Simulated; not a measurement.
## YN: the effect of functional

Crystal: YN.

```
Y N
1.0
     0.00000    2.63022    2.63022
     2.63022    0.00000    2.63022
     2.63022    2.63022    0.00000
Y N
1 1
Direct
  0.00000 0.00000 0.00000
  0.25000 0.25000 0.25000
```

The cell comes from a database or a generator and needn't be the stable form of this composition.

The cell isn't the ideal one: volume scaled by 0.98.

Alike in all runs:

```yaml
Program: an electronic-structure code
Task: single point
Potentials_or_basis: all-electron LAPW, scalar-relativistic
Basis_error_allowed: 0.001 eV/atom
k_mesh: 9 × 9 × 9
Occupations: fermi-dirac, width 0.05 eV
Spin: no spin polarisation
```

| functional | cutoff | gap on the mesh (eV) | pressure (GPa) |
| --- | --- | --- | --- |
| LDA | 277 eV (chosen from the basis error) | ? | ? |
| PBEsol | 278 eV (chosen from the basis error) | 2.05 | -2.2 |
| r2SCAN | 277 eV (chosen from the basis error) | 2.59 | 0.5 |

Task: What does the run with functional LDA give?

Result: gap on the mesh 2.07 eV; pressure -5.0 GPa.

Caveats: an odd mesh through Γ misses points on the zone boundary, where band edges often lie.

Runs at the PBE level aren't shown here.

Wall times with 2 atoms in the input: PBEsol single point, 15 s; LDA single point, 15 s; r2SCAN single point, 17 s. They ran on one thread of Arm Neoverse V1. This isn't a like-for-like benchmark. The hosts were shared, so the times are rough. The program was a development build.
